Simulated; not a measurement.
Debugging a check of forces and pressure against finite differences of SnTe (distorted cell) (the DFT code, driven from Python).

The script, `fdcheck_snte.py`:
```python
"""Forces and pressure of SnTe against finite differences of the energy, distorted."""

import dft as az
import numpy as np

VECTORS = np.array([
    [0.0635, 3.10247, 3.0794],
    [3.18225, -0.00482, 3.14771],
    [3.05843, 3.04696, 0.119],
])
SITES = [
    ("Sn", [0.0077, 0.97567, 0.01849]),
    ("Te", [0.48997, 0.50546, 0.49887]),
]


def crystal_on(cell):
    crystal = az.Crystal(lattice=az.Lattice.of(cell))
    for symbol, position in SITES:
        crystal = crystal.atom(symbol, position)
    return crystal


def main() -> None:
    def solve(crystal):
        return (
            crystal.calculation()
            .functional(az.Functional.PBE)
            .occupations("Fixed")
            .basis(540, xc_grid=2)
            .kpoints(4, 4, 4)  # sampling of the Brillouin zone
            .scf(tolerance=1e-09)
            .forces()  # eV per angstrom
            .stress()
            .run(threads=1)
        ).report


    centre = solve(crystal_on(VECTORS))
    start = crystal_on(VECTORS)
    # central difference: F = -(E(+h) - E(-h)) / 2h
    print(f"force on atom 0 along z: analytic {centre['forces_ev_ang'][0][2]:.4f} eV/A")
    for h in (0.005, 0.02):
        shift = np.eye(3)[2] * h @ np.linalg.inv(VECTORS)
        plus, minus = (solve(start.move(0, to=np.array(SITES[0][1]) + sign * shift))["lagrangian_ev"] for sign in (1, -1))
        print(f"  step {h} A: numerical {-(plus - minus) / (2 * h):.4f} eV/A")
    # P = -dF/dV; the difference feels the change of the plane-wave count with the cell
    volume = abs(np.linalg.det(VECTORS))
    larger, smaller = (solve(crystal_on(VECTORS * (1 + sign * 0.005) ** (1 / 3)))["lagrangian_ev"] for sign in (1, -1))
    numerical = -(larger - smaller) / (0.01 * volume) * 160.21766
    print(f"pressure: analytic {np.trace(centre['stress_gpa']) / 3:.3f}, numerical {numerical:.3f} GPa")


if __name__ == "__main__":
    main()
```

```console
$ python fdcheck_snte.py
DeckWarning: output.stress: scf.convergence.dr2_threshold = 1e-9 eV is looser than the 2e-10 eV advised for a printed stress (1e-10 eV for each atom of the cell: 2). What an SCF threshold leaves in a [...]
RunWarning: iter 1: σ=0 fill of 15 bands saw a band overlap (occupied 10.9344 eV > unoccupied 10.8659 eV) — on an unconverged iterate often a transient of an unconverged empty band; one that stands [...]
RunWarning: the bands overlap at the fill by count (15 filled at each k-point of a channel): the highest filled level, 10.915169 eV at k-index 35, stands 0.0753 eV over the lowest empty one, [...]
force on atom 0 along z: analytic 0.0278 eV/A
  step 0.005 A: numerical 0.0279 eV/A
  step 0.02 A: numerical 0.0282 eV/A
pressure: analytic 6.253, numerical 6.254 GPa
```
(Warnings from the package without file and line, shortened, repeats left out.)

The script ran to its end, but the result can't be trusted. Why?

The fault: fixed occupations, though the bands overlap at this level of theory. The change:

```diff
--- before
+++ after
@@ -28,3 +28,3 @@
             .functional(az.Functional.PBE)
-            .occupations("Fixed")
+            .occupations("fermi_dirac", width=0.1)
             .basis(540, xc_grid=2)
```

After the fix:

```console
$ python fdcheck_snte.py
DeckWarning: output.stress: scf.convergence.dr2_threshold = 1e-9 eV is looser than the 2e-10 eV advised for a printed stress (1e-10 eV for each atom of the cell: 2). What an SCF threshold leaves in a stress goes as its square root, and in the free energy as the threshold itself, and one threshold admits the most on a [...]
force on atom 0 along z: analytic 0.0465 eV/A
  step 0.005 A: numerical 0.0465 eV/A
  step 0.02 A: numerical 0.0468 eV/A
pressure: analytic 6.238, numerical 6.239 GPa
```
(Warnings from the package without file and line, shortened.)

Reading the output:
- For a metal this k-point mesh is coarse: on a finer one energies can move by several to tens of meV an atom and pressures by half a GPa or more, differences at one mesh by less.
- Of the deposited cell: the entry's cell lengths or inner coordinates differ somewhat from later room-temperature determinations.
- Pressure is positive in compression.
- The cell is a database structure, distorted on purpose.
- The central difference errs as the square of the step, so the shorter step is the fairer test; what remains comes from the finite grid and the SCF threshold.
- Run time: 26 s on 1 thread of Intel(R) Xeon(R) Processor @ 2.30GHz (shared host), peak memory 0.58 GiB.
